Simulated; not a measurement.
# TiW under pressure: fit and missing row

TiW, Cmmm, a = 3.179 Å, b = 4.541 Å, c = 4.482 Å. The structure is a Materials Project entry; whether it is the stable form wasn't checked. The program: PBE, PAW, 420 eV, Γ-centred 16×16×10 mesh on 2 atoms, Gaussian smearing 0.10 eV; no spin polarisation. Cell and atoms are relaxed at each pressure, and no other structure is tried, so the rows at high pressure may lie past a change of phase.

| V (Å³/atom) | P (GPa) |
| --- | --- |
| ? | 90.02 |
| 13.479 | 50.00 |
| 14.562 | 25.00 |
| 15.306 | 11.99 |
| 15.860 | 4.00 |
| 16.095 | 0.99 |
| 16.176 | 0.00 |
| 16.260 | -1.01 |

Problem. Take V0 = 16.176 Å³/atom, fit the third-order Birch–Murnaghan form to the other rows, and predict the missing volume.

Solution. With the Eulerian strain f = ½[(V0/V)^(2/3) − 1] and y = P/[3f(1 + 2f)^(5/2)], the form is the line y = B0 + 1.5 B0 (B0′ − 4) f. Rows (f, y): 0.06465, 190.2; 0.03629, 192.7; 0.01877, 194.2; 0.00662, 194.9; 0.00168, 194.8; -0.00172, 197.4. Means f = 0.02105, y = 194.03; Σ(Δf)² = 0.003240, ΣΔfΔy = -0.2918; the slope is their ratio. y = 195.9 − 90.07 f GPa, so B0 = 195.9 GPa and B0′ = 4 + 2 × (-90.07)/(3 × 195.9) = 3.69. P = 90.02 GPa is met at f = 0.10130 (y = 186.78), so V = V0 (1 + 2f)^(−3/2) = 12.266 Å³/atom. The run gave 12.256 Å³/atom, so the fit is 0.010 Å³/atom too high, 0.25 % of the span of the series, against an rms of 0.0007 Å³/atom on the fitted rows. The row lies outside the fitted range. The row closest to V0 fixes y poorly, since a few hundredths of a GPa are divided by a small f; without it the line misses by less than half as much.

The mesh isn't the same in all rows (16×16×10, 18×18×10). Spin–orbit coupling is left out, which can shift energies with elements as heavy as these.

Cost: 8 of the runs behind this (inputs of 2 atoms) needed 50 s to 2 min of wall time each (median 79 s), on one thread of Intel Xeon Platinum 8559C (Emerald Rapids), where recorded. For example: PBE cell relaxation, 50 s. Launch command of the longest: `dft run input.yaml --threads 1 --pin off --max-ram 1331MiB --backend cpu --events-out ev --progress --plain --runs-dir out`. Some hosts were shared, so the times are rough. The program was a development build.
